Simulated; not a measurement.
Write the native input for the program that does the following.

```yaml
Task: band structure
Functional: RPBE
Potentials_or_basis: built-in PAW
Cutoff: "420 eV (not typed: the program's choice for these potentials)"
k_mesh: 7 × 7 × 6
Occupations: fermi-dirac, width 0.05 eV
Spin: no spin polarisation
Path: "[[\"G\", \"X\", \"M\", \"G\", \"Z\", \"R\", \"A\", \"Z\"], [\"X\", \"R\"], [\"M\", \"A\"]]"
Points_for_each_segment_of_the_path: 14
```

Crystal: PbO (Litharge).

```
Pb O
1.0
     3.99000    0.00000    0.00000
     0.00000    3.99000    0.00000
     0.00000    0.00000    5.01000
Pb O
2 2
Direct
  0.50000 0.00000 0.76000
  0.00000 0.50000 0.24000
  0.50000 0.50000 0.00000
  0.00000 0.00000 0.00000
```

One way to write it, as run:

input.yaml

```yaml
crystal:
  lattice:
    - [3.99, 0.0, 0.0]
    - [0.0, 3.99, 0.0]
    - [0.0, 0.0, 5.01]
  atoms:
    - { symbol: Pb, position: [0.5, 0.0, 0.76] }
    - { symbol: Pb, position: [0.0, 0.5, 0.24] }
    - { symbol: O, position: [0.5, 0.5, 0.0] }
    - { symbol: O, position: [0.0, 0.0, 0.0] }
hamiltonian:
  xc: rpbe
  pseudopotentials: { kind: paw }
kpoints:
  mp_grid: { grid: [7, 7, 6] }
  band_path:
    path:
      - [[0.0, 0.0, 0.0], [0.0, 0.5, 0.0], [0.5, 0.5, 0.0], [0.0, 0.0, 0.0], [0.0, 0.0, 0.5], [0.0, 0.5, 0.5], [0.5, 0.5, 0.5], [0.0, 0.0, 0.5]]
      - [[0.0, 0.5, 0.0], [0.0, 0.5, 0.5]]
      - [[0.5, 0.5, 0.0], [0.5, 0.5, 0.5]]
    npoints: 14
scf:
  occupations: { method: fermi_dirac, width: 0.05 }
  n_extra_bands: 10
output:
  forces: true
  stress: true
  eigenvalues: true
  fatbands: false
```

Potentials or basis: built-in PAW.

Run with:

```bash
$ dft run input.yaml --threads 2 --pin off --max-ram 5120MiB --backend cpu --events-out ev --progress --plain --runs-dir out
```

It gave:

```json
{"Pressure": "5.6 GPa", "Largest force": "0.155 eV/Å", "Band gap on the k mesh": "1.46 eV, indirect (least direct gap 2.45 eV)", "Band gap along the path": "1.20 eV, indirect (least direct gap 2.17 eV)"}
```

Caveat: the k mesh misses the band edges, so the gap on the mesh is wider than the one along the path; spin-orbit coupling is left out, which as a rule narrows the gap of such compounds by several tenths of an eV; the PAW data sets come from PBE, with cores solved anew for the run's functional, which leaves a small shift of forces and pressure.

Wall time 11 s on 2 threads of Arm Neoverse N1, with other jobs on the host, peak memory 0.39 GiB.
